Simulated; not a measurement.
EuMn2P2:

```
CELL_PARAMETERS angstrom
4.14300 0.00000 0.00000
-2.07150 3.58794 0.00000
0.00000 0.00000 7.03400
ATOMIC_POSITIONS crystal
Eu 0.00000 0.00000 0.00000
Mn 0.66667 0.33333 0.38000
Mn 0.33333 0.66667 0.62000
P 0.66667 0.33333 0.74000
P 0.33333 0.66667 0.26000
```

Program: an electronic-structure code. Alike in all runs: task band structure; level PBEsol+U; potentials or basis built-in PAW; spin collinear, ferromagnetic start; cell as given; k mesh 8 × 8 × 4; cutoff (eV) 420; smearing fermi-dirac 0.05 eV.

Order these runs on this cell by their pressure, lowest first.
A. U Eu f U = 4 eV, Mn d U = 4 eV
B. U Eu f U = 6 eV, Mn d U = 6 eV
C. U Eu f U = 3 eV, Mn d U = 3 eV
D. U Eu f U = 1 eV, Mn d U = 1 eV
E. U Eu f U = 8 eV, Mn d U = 8 eV

D (-5.0 GPa), C (0.2 GPa), A (1.8 GPa), B (4.3 GPa), E (6.1 GPa).

Caveats: the magnetic or orbital state may not be the lowest; only a ferromagnetic start was run, and an antiferromagnetic order may lie lower in energy; the PAW data sets come from PBE, with cores solved anew for the run's functional, which leaves a small shift of forces and pressure.

Run times: 5 timed runs behind this (PBEsol+U band structure; inputs of 5 atoms) needed 15 to 19 s of wall time each (median 16 s), on 2 threads of Intel Xeon 6975P-C (Granite Rapids). The hosts were shared, and the program was a development build.
